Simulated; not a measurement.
Runs of the program on MnCl2 (Scacchite). The structure is trigonal, space group R-3m (No. 166). The conventional cell has a = 3.686 Å, b = 3.686 Å, c = 17.470 Å, α = 90.00°, β = 90.00°, γ = 120.00°. Around Mn (site symmetry -3m) lie 6 Cl at 2.58 Å. Cl (site symmetry 3m) is surrounded by 3 Mn at 2.58 Å.

```csv
screening (1/Å),gap on the mesh (eV),pressure (GPa),moment (μB),largest force (eV/Å)
0.4,4.08,-0.6,5.00,0.56
0.3,(c),-0.7,5.00,0.57
0.2,4.65,-0.8,5.00,0.57
0.1,(a),-0.8,5.00,(d)
0.6,3.65,-0.5,5.00,0.54
0.15,(b),-0.8,5.00,0.57
```

Alike in all rows: task single point; level HSE06 form with a typed share of exact exchange; potentials or basis built-in PAW; spin collinear, ferromagnetic start; cell as given; k mesh 5 × 5 × 5; cutoff (eV) 420; smearing fermi-dirac 0.05 eV.

Q: Estimate the missing entries.

A: (a) 5.00; (b) 4.82; (c) 4.34; (d) 0.58.

Caveats: the magnetic or orbital state may not be the lowest; odd divisions of the mesh miss points on the zone boundary, where band edges often lie, so the gap on the mesh can be too wide; the cell's inner coordinates are idealised or old, which leaves forces on the atoms; a cell with one magnetic atom can't hold antiferromagnetic order, which such compounds often take; the PAW data sets come from PBE, with cores solved anew for the run's functional, which leaves a small shift of forces and pressure; the thresholds are loose for stress.

A k mesh can miss the band edges.

Run times: 6 timed runs behind this (inputs of 3 atoms) took 48 s to 1.9 min of wall time each (median 1.8 min), on 2 threads of Intel Xeon 6975P-C (Granite Rapids). Launch command: `dft run input.yaml --threads 2 --pin off --max-ram 5632MiB --backend cpu --events-out ev --progress --plain --runs-dir out`. The hosts were shared, and the program was a development build.
